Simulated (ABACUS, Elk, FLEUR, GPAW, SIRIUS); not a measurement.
# Equation of state of CaO under PBEsol

```
Ca O
1.0
     0.00000    2.40356    2.40356
     2.40356    0.00000    2.40356
     2.40356    2.40356    0.00000
Ca O
1 1
Direct
  0.00000 0.00000 0.00000
  0.50000 0.50000 0.50000
```

The cell is a database's computed one, not the measured one.

The cell was scaled at fixed shape and fractions and run with SIRIUS, all-electron FP-LAPW, apw+lo standard; PBEsol, k mesh 10 × 10 × 10 on the cell of 2 atoms, fermi-dirac occupations of 0.05 eV, no spin polarisation, no spin-orbit coupling. Energies are those that the program minimises, any entropy of the smearing included.

| V (Å³/atom) | energy over the lowest row (meV/atom) |
| --- | --- |
| 13.0524 | 6.57 |
| 13.3301 | 0.92 |
| 13.6078 | 0.00 |
| 13.8855 | 2.92 |
| 14.1632 | ? |
| 14.4410 | 19.13 |
| 14.7187 | 31.86 |

Q: Fit the third-order Birch-Murnaghan form, give V0, B0 and B′, and predict the energy left open.

A: With y = (V0/V)^(2/3), E = E0 + (9 V0 B0/16) [(y - 1)³ B′ + (y - 1)² (6 - 4y)]. Least squares through the rows shown give V0 = 13.5384 Å³/atom, E0 = -0.18 meV, B0 = 115.7 GPa (1 eV/Å³ = 160.218 GPa) and B′ = 4.34, with a largest miss of 0.09 meV, so B0 and B′ are loose. At V = 14.1632 the form with these constants gives 9.43 meV; the run gave 9.44 meV an atom. Other set-ups at this level, from all their volumes (Å³/atom, GPa): ABACUS, PseudoDojo NC SR 0.4.1 PBEsol standard, plane waves: V0 13.509, B0 115.6; Elk, all-electron APW+lo, large basis: V0 13.539, B0 115.3; FLEUR, all-electron, FLAPW: V0 13.539, B0 115.7; GPAW, PAW data sets generated for this functional: V0 13.639, B0 115. Measured volume: 13.91 Å³/atom (a printed reference work), so the fit lies -2.7 % from it. The runs are for a static lattice.

Wall times with 2 atoms in the input, where recorded: PBEsol equation of state in GPAW, 2.3 min on one thread. The times give a sense of scale. The hosts were shared, so the times are rough.
